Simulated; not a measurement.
# SnS2 (P-3m1), a sublattice moved along a line

These are results of an electronic-structure code, DFT LDA, scalar-relativistic, plane waves, PAW, not measurements. Cutoff 420 eV, Γ-centred 9×9×6 k-points, Gaussian smearing of 0.05 eV. No spin polarisation. Energies are free energies at this smearing, counted from the undisturbed cell; pressure is positive in compression.

Reference structure (as given, not relaxed at this level; it stands at 3.5 GPa):

```
Sn S
1.0
     3.59830    0.00000    0.00000
    -1.79915    3.11622    0.00000
     0.00000    0.00000    5.49400
Sn S
1 2
Direct
  0.00000 0.00000 0.00000
  0.66667 0.33333 0.26390
  0.33333 0.66667 0.73610
```

The cell holds layers and no dispersion correction was added, so their binding is poorly described.

Every Sn atom is moved by x along the Cartesian unit vector (-0.500, -0.866, 0.000); the cell and all other atoms stay fixed.

```
  x (Å)  ΔE (meV/cell) force along x on the moved atoms (eV/Å) pressure (GPa) gap on the mesh (eV)
-0.1000           37.7                                     0.76             3.9                  0.88
-0.0500            9.4                                     0.38             3.6                  0.89
 0.0000            0.0                                     0.00             3.5                  0.89
 0.0750           21.1                                    -0.57               ?                     ?
```

Problem. Give the withheld values.

Solution. pressure (GPa) at x (Å) = 0.0750: 3.7; gap on the mesh (eV) at x (Å) = 0.0750: 0.89.

Timing: 4 of the runs behind this (LDA single point; inputs of 3 atoms) needed 5.2 to 22 s of wall time each, on one thread (processor not recorded). Launch command: `dft run input.yaml --threads 1 --pin off --max-ram 1228MiB --backend cpu --events-out ev --progress --plain --runs-dir out`. The program was a development build.
